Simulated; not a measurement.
Superlattices of relaxed bulk AlN (P6_3mc, 10.65 Å³/atom, gap on the mesh 4.03 eV) and GaN in the same structure; m/n counts planes of the exchanged element, first for AlN. Cell and atoms are relaxed, and the formation energy counts from both relaxed end members.

All numbers below come from an electronic-structure code, DFT PBE, scalar-relativistic, plane waves, PAW.

Cutoff 420 eV, Gaussian smearing of 0.02 eV, energies at zero smearing, symmetry of each start kept, no spin polarisation.

```tsv
start	atoms	k mesh	formation energy (meV/atom)	volume (Å³/atom)	gap on the mesh (eV)
4/4 along [001]	16	12×12×2	7.3	11.20	2.28
2/4 along [001]	12	12×12×2	6.9	11.39	2.18
1/5 along [001]	12	12×12×2	4.7	11.57	1.97
3/1 along [001]	8	12×12×4	6.3	10.92	3.17
```

Timing: 9 timed runs behind this took 1.9 s to 1.9 min of wall time each (median 30 s), on 1 to 2 threads of various Arm Neoverse and Intel Xeon processors (where recorded). Some shared hosts; development build.
